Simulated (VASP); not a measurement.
# AlAs: molecular dynamics with a monitored distance, by stops when the distance exceeds

AlAs, F-43m (no. 216), 8 atoms in the cell. PBE, molecular dynamics; PAW potentials As, Al (PBE set).

| Stops when the distance exceeds (Å) | Largest distance met (Å) | Steps run | Mean temperature (K) |
|---|---|---|---|
| 2.598 | 2.494 | 80 | 375 |
| 3.922 | 2.494 | 80 | 375 |

Limits: 160 fs of 8 atoms are too short for converged averages; the distance is that to the nearest periodic copy, which so small a cell caps.

## Input of the first row

INCAR:
```
GGA      = PE             # functional
PREC     = Normal         # precision mode
ENCUT    = 240            # plane-wave cutoff, eV
EDIFF    = 1E-5           # SCF threshold, eV
NELMIN   = 4            
NELM     = 60             # most SCF steps
ALGO     = Normal         # electronic algorithm
LREAL    = Auto         
LASPH    = True           # aspherical terms in the spheres
ISMEAR   = 0              # smearing method
SIGMA    = 0.05           # smearing width, eV
ISYM     = 0            
LWAVE    = False          # write WAVECAR
LCHARG   = False          # write CHGCAR
IBRION   = 0              # ionic algorithm
NSW      = 80             # ionic steps
POTIM    = 2.0            # step
TEBEG    = 600          
TEEND    = 600          
ISIF     = 2              # what is computed and relaxed
MDALGO   = 1            
ANDERSEN_PROB= 0.05         
RANDOM_SEED= 707957 0 0   
VALUE_MAX= 2.598        
VALUE_MIN= 1.226        
KPAR     = 2             
```

KPOINTS:
```
k-points
0
Monkhorst-Pack
  2 2 2
```

ICONST:
```
R 1 7 7
```

POSCAR:
```
AlAs
1.0
    5.6608000000      0.0000000000      0.0000000000
    0.0000000000      5.6608000000      0.0000000000
    0.0000000000      0.0000000000      5.6608000000
As Al
4 4
Direct
    0.2500000000      0.2500000000      0.2500000000
    0.2500000000      0.7500000000      0.7500000000
    0.7500000000      0.2500000000      0.7500000000
    0.7500000000      0.7500000000      0.2500000000
    0.0000000000      0.0000000000      0.0000000000
    0.0000000000      0.5000000000      0.5000000000
    0.5000000000      0.0000000000      0.5000000000
    0.5000000000      0.5000000000      0.0000000000
```

Commands:
```
cat potpaw_PBE.64/As/POTCAR potpaw_PBE.64/Al/POTCAR > POTCAR
mpirun -np 2 vasp_std > vasp.out
```

Changes of the last row against the first:
```
- VALUE_MAX = 2.598
+ VALUE_MAX = 3.922
```

VASP 6.6.1 took 253 s on 2 cores (Intel Xeon Platinum 8259CL @ 2.50GHz (Skylake/Cascade Lake)), a shared host.
